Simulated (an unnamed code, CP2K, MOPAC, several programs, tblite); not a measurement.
What each method gives for Na3YCl6 (R-3)

Na3YCl6 (R-3) from a database structure, relaxed with r2SCAN in the unnamed code, was computed with several methods. Space group R-3 (No. 148), trigonal; a = 7.004 Å, c = 18.751 Å in the conventional setting, 26.55 Å³ an atom. Around Na lie 6 Cl at 2.74–2.95 Å; around Na lie 6 Cl at 2.80 Å; around Y lie 6 Cl at 2.64 Å; around Cl lie 1 Y at 2.64 Å and 3 Na at 2.74–2.95 Å. Calculated for a static, non-magnetic cell.

```
Na Y Cl
1.0
     3.50203    2.02190    6.25046
    -3.50203    2.02190    6.25046
     0.00000   -4.04380    6.25046
Na Y Cl
3 1 6
Direct
  0.80347 0.80347 0.80347
  0.50000 0.50000 0.50000
  0.19653 0.19653 0.19653
  0.00000 0.00000 0.00000
  0.22335 0.62597 0.89265
  0.89265 0.22335 0.62597
  0.62597 0.89265 0.22335
  0.37403 0.10735 0.77665
  0.10735 0.77665 0.37403
  0.77665 0.37403 0.10735
```

Gaps and times are for a single point on this cell; volume and bulk modulus come from each method's own relaxation or energy curve at fixed shape, which is too stiff where a cell has free coordinates or axes. Times are rough, from shared hosts (Arm Neoverse N1), and each method has its own mesh and cell size. A double dagger marks a value from a curve with shape and coordinates held. PM6 (MOPAC), PM7 (MOPAC), GFN1-xTB (tblite), GFN2-xTB (tblite) treat a cluster of cells at its zone centre, which samples few k points: where these miss a band edge, the gap comes out too large for that reason alone. Gaps from k meshes are read at a limited set of points (mesh, symmetry points, PBE's band edges), so each method's own least gap may be somewhat smaller. xTB and the PM methods were fitted mostly to molecules, and can miss a solid's gap by electronvolts. Minimal bases can be far off for gaps. d marks a direct gap, i an indirect one (no mark: not told apart), a dash a value that wasn't computed or didn't pass its checks.

```tsv
method	kind	gap (eV)	own volume (Å³/atom)	bulk modulus (GPa)	atoms computed	processor time
light PBE (260 eV and a coarse mesh)	light plane-wave	5.30 i	–	–	10	6.1 s
GFN1-xTB (tblite)	tight binding	3.38	–	–	120	–
GFN2-xTB (tblite)	tight binding	3.13	–	–	120	–
PBE	semilocal	5.30 i	27.63	31‡	10	26 s
PM7 (MOPAC)	semi-empirical	12.04	27.57‡	51‡	120	–
r2SCAN	semilocal	5.86 i	26.55	34‡	10	73 s
PBE/SZV (CP2K)	small basis	4.62 i	26.94‡	36‡	10	–
PM6 (MOPAC)	semi-empirical	9.14	–	–	120	–
PBE/DZVP (CP2K)	small basis	5.24 i	27.20‡	32‡	10	–
```

Against r2SCAN (5.86 eV) and with closed or daggered gaps left aside, the nearest gap at the points sampled is that of light PBE (260 eV and a coarse mesh) (-0.56 eV) and the farthest that of PM7 (MOPAC) (+6.18 eV). r2SCAN is only a yardstick of convenience: semilocal gaps usually lie below measured ones, which GLLB-SC and hybrids aim to mend.

Volumes against r2SCAN's: PBE +4.0 %.

Runs without a result: GLLB-SC (GPAW) (single point, out of time).
